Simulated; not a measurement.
Runs of the program on LaNiC2. Symmetry: Amm2, No. 38, orthorhombic system. Conventional cell: a = 3.997 Å, b = 4.539 Å, c = 6.119 Å, α = 90.00°, β = 90.00°, γ = 90.00°. La (site symmetry mm2) is surrounded by 8 C at 2.80 to 2.83 Å and 6 Ni at 3.10 to 3.11 Å. Ni (site symmetry mm2) is surrounded by 4 C at 1.97 to 2.02 Å. C (site symmetry m) is surrounded by 1 C at 1.36 Å. The cell is a database's computed one.

```csv
task,level,cell,smearing,gap on the mesh (eV),pressure (GPa),moment (μB),largest force (eV/Å)
single point,PBE,as given,gaussian 0.018 eV,none,1.5,0.05,0.11
single point,PBE,as given,gaussian 0.024 eV,none,1.5,0.00,0.11
single point,PBE,as given,gaussian 0.021 eV,none,1.5,0.00,0.11
single point,PBE,as given,gaussian 0.013 eV,none,1.5,0.07,0.11
single point,PBE,as given,gaussian 0.014 eV,none,1.5,0.07,0.11
single point,PBE,as given,gaussian 0.025 eV,none,1.5,0.00,0.11
single point,PBE,as given,gaussian 0.028 eV,none,1.5,0.00,0.11
relaxation of cell and atoms,PBE+D3(BJ),relaxed,fermi-dirac 0.05 eV,-,0.0,0.00,-
single point,PBE,as given,gaussian 0.017 eV,none,1.5,(a),0.11
single point,PBE,as given,gaussian 0.027 eV,none,1.5,0.00,0.11
single point,PBE,as given,gaussian 0.026 eV,none,1.5,0.00,0.11
single point,PBE,as given,gaussian 0.022 eV,none,1.5,0.00,0.11
```

Alike in all rows: potentials or basis built-in PAW; spin collinear, ferromagnetic start; k mesh 7 × 7 × 7; cutoff (eV) 420.

Estimate the missing entries.

(a) 0.06.

Caveats: the starting moments weren't kept; the plane-wave basis is chosen anew once the cell has moved, so the energies of steps on either side of that aren't comparable (some runs).

A k mesh can miss the band edges, and the runs leave out spin-orbit coupling on La.

A gap of «none» marks a metal or a gap under the smearing width.

Wall-clock times with 4 atoms in the input: PBE single point (11 runs), 15 to 23 s each; PBE+D3(BJ) cell relaxation, 75 s. They ran on 2 threads of Intel Xeon Platinum 8259CL (Skylake/Cascade Lake). Launch command: `dft run input.yaml --threads 2 --pin off --max-ram 5632MiB --backend cpu --events-out ev --progress --plain --runs-dir out`. The times give a sense of scale, and aren't a controlled comparison. The hosts were shared, and the program was a development build.
